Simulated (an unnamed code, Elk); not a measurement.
## CuPd: levels with and without spin–orbit coupling

```
Cu Pd
1.0
     2.98800    0.00000    0.00000
     0.00000    2.98800    0.00000
     0.00000    0.00000    2.98800
Cu Pd
1 1
Direct
  0.00000 0.00000 0.00000
  0.50000 0.50000 0.50000
```

Atom numbers follow the list: Cu1, Pd2.

Conventional cell: a = 2.988 Å, b = 2.988 Å, c = 2.988 Å, α = 90.00°, β = 90.00°, γ = 90.00°. Cu (atom 1) has 8 Pd at 2.59 Å as nearest neighbours. Pd (atom 2) has 8 Cu at 2.59 Å as nearest neighbours.

The cell is COD entry 9008813, as deposited and not checked against the literature; nothing was relaxed.

Spin polarisation is left out, and whether a magnetic state lies lower isn't shown here.

All numbers are computed: DFT, PBE, all-electron APW+lo, Dirac cores, scalar-relativistic bands (Elk 11.2.3 with local patches); DFT, PBE, all-electron APW+lo, Dirac cores, scalar-relativistic bands with second-variational spin-orbit coupling (Elk 11.2.3 with local patches).

Numerical set-up: a Γ-centred 10×10×10 k mesh, Fermi–Dirac smearing of 0.0544 eV, R·Kmax = 8 on the mean sphere radius, lmax = 10, no spin polarisation; the unnamed code's LAPW agrees with Elk's plain run of this crystal in finding no gap (where the two part, Elk's levels and gaps are left out).

Levels between -8 and 5 eV, each run counted from its own valence-band top where it has a gap, else its Fermi level. Scalar levels are listed once for both spins; with the coupling every spinor state is counted. Levels near the edges of the range can cross them.

At Γ (0.000, 0.000, 0.000) the scalar-relativistic levels are -7.83, -4.55 (×2), -2.45 (×3), -1.13 (×2), -0.15 (×3). What are they with spin–orbit coupling?

-7.84 (×2), -4.57 (×4), -2.56 (×4), -2.33 (×2), -1.13 (×4), -0.26 (×4), 0.02 (×2).

At X (0.000, 0.500, 0.000) the scalar-relativistic levels are -4.55, -4.01, -3.24, -2.45, -2.16 (×2), -1.96 (×2), -1.59, -1.04, -0.62, 1.08. What are they with spin–orbit coupling?

-4.58 (×2), -4.02 (×2), -3.30 (×2), -2.49 (×2), -2.29 (×2), -2.09 (×2), -2.04 (×2), -1.91 (×2), -1.57 (×2), -1.04 (×2), -0.61 (×2), 1.07 (×2).

At R (0.500, 0.500, 0.500) the scalar-relativistic levels are -3.91 (×3), -2.64 (×3), -1.24 (×2), -0.23 (×2). What are they with spin–orbit coupling?

-4.00 (×4), -3.83 (×2), -2.68 (×4), -2.61 (×2), -1.25 (×4), -0.25 (×4).

Wall time with 2 atoms in the input: unnamed code, 60 s, on one thread (processor not recorded). Time covers all that its run computed. The unnamed code was a development build.
